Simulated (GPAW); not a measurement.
# SiC (Moissanite) (P6_3mc) in GPAW: a series of runs

The runs below take SiC (Moissanite) through relaxation of cell and atoms, single point, with TPSS, LDA.

All numbers are computed with GPAW 26.7.0; they aren't measurements. Logs are shortened: lines on timing, memory, paths and dates and some standing lists are left out, and cuts for length are marked. The log counts tension as positive stress, the text compression.

## (1) The crystal as given

The structure is hexagonal, space group P6_3mc (No. 186). The conventional cell has a = 3.076 Å, b = 3.076 Å, c = 5.048 Å, α = 90.00°, β = 90.00°, γ = 120.00°. Around Si (site symmetry 3m) lie 4 C at 1.87 to 1.94 Å. Around C (site symmetry 3m) lie 4 Si at 1.87 to 1.94 Å.

## (2) Relaxation of cell and atoms, TPSS, target pressure 20 GPa, at which the enthalpy is minimised

The input, run.py:

```python
from ase.filters import FrechetCellFilter
from ase.io import read, write
from ase.optimize import LBFGS
from ase.units import GPa
from gpaw import GPAW, PW

atoms = read('POSCAR')

calc = GPAW(mode=PW(800),
            xc='MGGA_X_TPSS+MGGA_C_TPSS',
            kpts={'size': (7, 7, 4), 'gamma': True},
            occupations={'name': 'fermi-dirac', 'width': 0.05},
            nbands=18,
            convergence={'density': 1e-06, 'energy': 1e-06, 'eigenstates': 1e-10},
            eigensolver='davidson',
            maxiter=150,
            txt='gpaw.txt')
atoms.calc = calc
opt = LBFGS(FrechetCellFilter(atoms, scalar_pressure=20 * GPa), trajectory='relax.traj', logfile='-')
done = opt.run(fmax=0.01, steps=40)
calc.write('gs.gpw')
write('result.traj', atoms)
print('Converged:', done)
print('Cell:', atoms.cell.cellpar().round(4))
print('Volume:', round(atoms.get_volume(), 4))
print(atoms.get_scaled_positions().round(5))
```

The input, POSCAR:

```
SiC
1.0
    3.0760000000      0.0000000000      0.0000000000
   -1.5380000000      2.6638941420      0.0000000000
    0.0000000000      0.0000000000      5.0480000000
Si C
2 2
Direct
    0.6666666667      0.3333333333      0.5000000000
    0.3333333333      0.6666666667      0.0000000000
    0.6666666667      0.3333333333      0.8850000000
    0.3333333333      0.6666666667      0.3850000000
```

Potentials or basis: GPAW PAW data sets (gpaw-data 1.2.1), pw.

Started as:

```console
> OMP_NUM_THREADS=1 python run.py
```

gpaw.txt:

```text
__  _  _
 | _ |_)|_||  |
 |__||  | ||/\| - 26.7.0

Input parameters:
  mode=PW(ecut=800.0),
  convergence={'density': 1e-06, 'energy': 1e-06, 'eigenstates': 1e-10},
  eigensolver=Davidson(niter=2),
  kpts=MonkhorstPack(size=(7, 7, 4), gamma=True),
  maxiter=150,
  nbands=18,
  occupations=Occupations(name='fermi-dirac', width=0.05),
  xc=XC(name='MGGA_X_TPSS+MGGA_C_TPSS')

Diagonalizing LCAO Hamiltonian
Converting LCAO to pw mode

           C

           Si
        C

        Si

Atoms  # Å, Bohr magnetons
|   | symbol |         x |        y |        z |    initial magnetic moments |
|---|--------|-----------|----------|----------|-----------------------------|
| 0 |     Si |  1.538000 | 0.887965 | 2.524000 | ( 0.0000,  0.0000,  0.0000) |
| 1 |     Si | -0.000000 | 1.775929 | 0.000000 | ( 0.0000,  0.0000,  0.0000) |
| 2 |      C |  1.538000 | 0.887965 | 4.467480 | ( 0.0000,  0.0000,  0.0000) |
| 3 |      C | -0.000000 | 1.775929 | 1.943480 | ( 0.0000,  0.0000,  0.0000) |

Unit cell  # Å
| periodic |         x |        y |        z |  lengths |     angles |
|----------|-----------|----------|----------|----------|------------|
|      yes |  3.076000 | 0.000000 | 0.000000 | 3.076000 |  90.000000 |
|      yes | -1.538000 | 2.663894 | 0.000000 | 3.076000 |  90.000000 |
|      yes |  0.000000 | 0.000000 | 5.048000 | 5.048000 | 120.000000 |
[... 133 lines left out ...]
xc functional:
  name: MGGA_X_TPSS+MGGA_C_TPSS with 2 nearest neighbor stencil

convergence criteria:
- Maximum integral of absolute [dens]ity change: 1e-06 electrons / valence electron
- Maximum [total energy] change in last 3 cyles: 1e-06 eV / valence electron
- Maximum integral of absolute [eigenst]ate change: 1e-10 eV^2 / valence electron
maximum number of iterations: 150

SCF iterations
|iter     | |      energy | eigst |  dens |
|---------|-|-------------|-------|-------|
|iter:   1| |  133.293309 | +3.10 |       |
|iter:   2| |  -44.460343 | +0.44 | -0.97 |
|iter:   3| |-46398.049422 | +4.01 | -0.57 |
|iter:   4| |   11.280385 | +2.83 | +1.24 |
|iter:   5| |  -23.224008 | +1.67 | -0.14 |
|iter:   6| |  -41.268048 | +0.42 | -0.93 |
|iter:   7| |  -41.910901 | -1.12 | -1.05 |
|iter:   8| |  -42.963151 | -1.31 | -1.14 |
|iter:   9| |  -42.674129 | -3.30 | -0.82 |
|iter:  10| |  -41.523009 | -0.88 | -0.84 |
|iter:  11| |  -41.681631 | -2.93 | -1.62 |
|iter:  12| |  -41.655080 | -2.61 | -1.50 |
|iter:  13| |  -41.665302 | -2.08 | -1.79 |
|iter:  14| |  -41.655750 | -4.05 | -1.80 |
|iter:  15| |  -41.651102 | -3.48 | -1.97 |
|iter:  16| |  -41.651079 | -4.06 | -2.51 |
|iter:  17| |  -41.651111 | -6.08 | -3.72 |
|iter:  18| |  -41.651112 | -7.25 | -4.07 |
|iter:  19| |  -41.651112c| -8.43 | -4.62 |
|iter:  20| |  -41.651112c| -9.65 | -5.15 |
|iter:  21| |  -41.651112c|-10.55c| -5.45 |
|iter:  22| |  -41.651112c|-11.74c| -6.26c|
[... 536 lines left out ...]
Gap: 2.312 eV
Transition (v -> c):
  (s=0, k=0, n=7, [0.00, 0.00, 0.00]) -> (s=0, k=22, n=8, [0.43, 0.29, 0.00])
Direct/indirect transitions are different
Direct gap: 4.103 eV
Transition at: (s=0, k=19, n=7, [0.43, 0.00, 0.00])

Stress tensor  # eV/Ang^3
|         x |         y |         z |
|-----------|-----------|-----------|
| -0.085108 | -0.000000 |  0.000000 |
| -0.000000 | -0.085108 |  0.000000 |
| -0.000000 |  0.000000 | -0.124653 |

Forces  # eV/Ang
|        x |        y |        z |
|----------|----------|----------|
| -0.00000 | -0.00000 | -0.57158 |  # Si   0
|  0.00000 | -0.00000 | -0.57161 |  # Si   1
| -0.00000 |  0.00000 |  0.57155 |  # C    2
|  0.00000 |  0.00000 |  0.57161 |  # C    3

Interpolating wave functions to new cell

           C

           Si
        C

        Si

Atoms  # Å, Bohr magnetons
|   | symbol |         x |        y |        z |    initial magnetic moments |
|---|--------|-----------|----------|----------|-----------------------------|
| 0 |     Si |  1.511819 | 0.872849 | 2.505147 | ( 0.0000,  0.0000,  0.0000) |
| 1 |     Si | -0.000000 | 1.745698 | 0.029255 | ( 0.0000,  0.0000,  0.0000) |
| 2 |      C |  1.511819 | 0.872849 | 4.353078 | ( 0.0000,  0.0000,  0.0000) |
| 3 |      C | -0.000000 | 1.745698 | 1.877184 | ( 0.0000,  0.0000,  0.0000) |
[... 209 lines left out ...]
Gap: 2.389 eV
Transition (v -> c):
  (s=0, k=0, n=7, [0.00, 0.00, 0.00]) -> (s=0, k=22, n=8, [0.43, 0.29, 0.00])
Direct/indirect transitions are different
Direct gap: 4.151 eV
Transition at: (s=0, k=19, n=7, [0.43, 0.00, 0.00])

Stress tensor  # eV/Ang^3
|         x |         y |         z |
|-----------|-----------|-----------|
| -0.096056 | -0.000000 |  0.000000 |
| -0.000000 | -0.096056 |  0.000000 |
|  0.000000 |  0.000000 | -0.117472 |

Forces  # eV/Ang
|        x |        y |        z |
|----------|----------|----------|
|  0.00000 | -0.00000 | -0.28532 |  # Si   0
| -0.00000 | -0.00000 | -0.28534 |  # Si   1
|  0.00000 |  0.00000 |  0.28531 |  # C    2
|  0.00000 |  0.00000 |  0.28535 |  # C    3

Interpolating wave functions to new cell

           C

           Si
        C

        Si

Atoms  # Å, Bohr magnetons
|   | symbol |         x |        y |        z |    initial magnetic moments |
|---|--------|-----------|----------|----------|-----------------------------|
| 0 |     Si |  1.505135 | 0.868990 | 2.491878 | ( 0.0000,  0.0000,  0.0000) |
| 1 |     Si | -0.000000 | 1.737980 | 0.022949 | ( 0.0000,  0.0000,  0.0000) |
| 2 |      C |  1.505135 | 0.868990 | 4.347057 | ( 0.0000,  0.0000,  0.0000) |
| 3 |      C | -0.000000 | 1.737980 | 1.878129 | ( 0.0000,  0.0000,  0.0000) |
[... 209 lines left out ...]
Gap: 2.454 eV
Transition (v -> c):
  (s=0, k=0, n=7, [0.00, 0.00, 0.00]) -> (s=0, k=22, n=8, [0.43, 0.29, 0.00])
Direct/indirect transitions are different
Direct gap: 4.223 eV
Transition at: (s=0, k=19, n=7, [0.43, 0.00, 0.00])

Stress tensor  # eV/Ang^3
|         x |         y |         z |
|-----------|-----------|-----------|
| -0.123633 | -0.000000 | -0.000000 |
| -0.000000 | -0.123633 |  0.000000 |
| -0.000000 |  0.000000 | -0.124695 |

Forces  # eV/Ang
|       x |       y |        z |
|---------|---------|----------|
| 0.00000 | 0.00000 |  0.00184 |  # Si   0
| 0.00000 | 0.00000 |  0.00183 |  # Si   1
| 0.00000 | 0.00000 | -0.00184 |  # C    2
| 0.00000 | 0.00000 | -0.00183 |  # C    3

Interpolating wave functions to new cell

           C

           Si
        C

        Si

Atoms  # Å, Bohr magnetons
|   | symbol |         x |        y |        z |    initial magnetic moments |
|---|--------|-----------|----------|----------|-----------------------------|
| 0 |     Si |  1.504877 | 0.868841 | 2.491612 | ( 0.0000,  0.0000,  0.0000) |
| 1 |     Si | -0.000000 | 1.737683 | 0.022966 | ( 0.0000,  0.0000,  0.0000) |
| 2 |      C |  1.504877 | 0.868841 | 4.346539 | ( 0.0000,  0.0000,  0.0000) |
| 3 |      C | -0.000000 | 1.737683 | 1.877894 | ( 0.0000,  0.0000,  0.0000) |
[... 217 lines left out ...]
Stress tensor  # eV/Ang^3
|         x |         y |         z |
|-----------|-----------|-----------|
| -0.124538 | -0.000000 | -0.000000 |
| -0.000000 | -0.124538 |  0.000000 |
|  0.000000 |  0.000000 | -0.125392 |

Forces  # eV/Ang
|        x |       y |        z |
|----------|---------|----------|
|  0.00000 | 0.00000 |  0.00188 |  # Si   0
|  0.00000 | 0.00000 |  0.00191 |  # Si   1
| -0.00000 | 0.00000 | -0.00187 |  # C    2
|  0.00000 | 0.00000 | -0.00189 |  # C    3

# Writing to gs.gpw (mode='')
```

It took 4.3 min on 1 thread of INTEL XEON PLATINUM 8581C at 2.30GHz (Emerald Rapids), shared host; peak memory 0.48 GiB.

Results:

| Quantity | Value |
| --- | --- |
| Free energy | -41.5031 eV |
| Relaxed volume | 9.68 Å³/atom |
| Relaxed cell | a = 3.010 Å, b = 3.010 Å, c = 4.937 Å, α = 90.00°, β = 90.00°, γ = 120.00° |
| Space group after relaxing (to 0.05 Å) | P6_3mc (No. 186) |
| Energy change on relaxing (the enthalpy is what falls) | +37.0 meV/atom |
| Ionic steps | 6 |
| Pressure after relaxing | 20.0 GPa |
| Band gap on the k mesh | 2.45 eV, indirect (least direct gap 4.22 eV) |

The path:
```csv
step,energy change (eV),largest force (eV/Å),pressure (GPa),volume (Å³)
1,0.0000,0.7573,3.20,41.36
2,-0.0127,0.4291,5.72,40.89
3,0.0965,0.5716,15.75,39.33
4,0.0975,0.2853,16.53,39.21
5,0.1458,0.0018,19.86,38.75
6,0.1480,0.0019,20.00,38.73
```

Final structure:
```yaml
crystal:
  lattice:
    - [3.00975, 0.00000, 0.00000]
    - [-1.50488, 2.60652, 0.00000]
    - [0.00000, 0.00000, 4.93729]
  atoms:
    - { symbol: Si, position: [0.66667, 0.33333, 0.50465] }
    - { symbol: Si, position: [0.33333, 0.66667, 0.00465] }
    - { symbol: C, position: [0.66667, 0.33333, 0.88035] }
    - { symbol: C, position: [0.33333, 0.66667, 0.38035] }
```

Caveat: the real-space grid changes only in steps as the cell moves; the PAW data sets were made with another functional, which shifts forces and pressure a little; an odd mesh through Γ misses points on the zone boundary, where band edges often lie.

## (3) Single point, LDA

The input, run.py:

```python
from ase.dft.bandgap import bandgap
from ase.io import read, write
from ase.units import GPa
from gpaw import GPAW, PW

atoms = read('POSCAR')

calc = GPAW(mode=PW(650),
            xc='LDA',
            kpts={'size': (8, 8, 4), 'gamma': True},
            occupations={'name': 'fermi-dirac', 'width': 0.05},
            nbands=18,
            convergence={'density': 1e-05, 'energy': 1e-05},
            maxiter=80,
            txt='gpaw.txt')
atoms.calc = calc
energy = atoms.get_potential_energy()
forces = atoms.get_forces()
stress = atoms.get_stress()
calc.write('gs.gpw')
write('result.traj', atoms)
print(f'Energy: {energy:.6f} eV')
print('Forces (eV/A):')
print(forces.round(4))
print('Stress (GPa):', (stress / GPa).round(3))
print('Fermi level:', round(calc.get_fermi_level(), 4), 'eV')
print(f'Gap: {bandgap(calc)[0]:.4f} eV, direct: {bandgap(calc, direct=True)[0]:.4f} eV')
```

POSCAR is that of step 2.

Potentials or basis: the program's PAW data sets (release 1.2.1) made for this functional, pw.

Started as:

```console
> OMP_NUM_THREADS=1 python run.py
```

It took 16 s on 1 thread of Arm Neoverse V1, shared host; peak memory 0.16 GiB.

The run converged. Its results:

- Free energy: -33.1382 eV
- Pressure: -2.7 GPa
- Largest force: 0.746 eV/Å
- Band gap on the k mesh: 2.47 eV, indirect (least direct gap 3.98 eV)

Forces on the atoms (eV/Å):
```
Si   0.000  0.000  0.746
Si   0.000  0.000  0.746
C    0.000  0.000 -0.746
C    0.000  0.000 -0.746
```

Stress tensor (GPa, compression positive):
```
-1.17  0.00  0.00
 0.00 -1.17  0.00
 0.00  0.00 -5.67
```

Levels at points of the mesh, in eV from the valence-band top:
```tsv
k point	band 4	band 5	band 6	band 7	band 8	band 9	band 10	band 11	band 12	band 13
(0.00, 0.00, 0.00)	-1.55	-1.55	-0.27	-0.27	0.00	4.60	6.07	6.40	6.40	7.48
(0.00, 0.00, 0.50)	-4.44	-0.96	-0.96	-0.96	-0.96	5.67	5.67	7.08	7.08	7.08
(0.50, 0.50, 0.00)	-6.54	-5.45	-3.55	-3.29	-1.49	2.49	4.12	6.69	7.12	9.59
(0.50, 0.50, 0.50)	-8.47	-2.69	-2.69	-2.34	-2.34	3.10	3.10	4.89	4.89	10.29
```

Caveat: the cutoff is short for stress and forces, so pressures can be off by a GPa or more. Expect the measured gap to be larger: semilocal functionals such as LDA lack the derivative discontinuity.
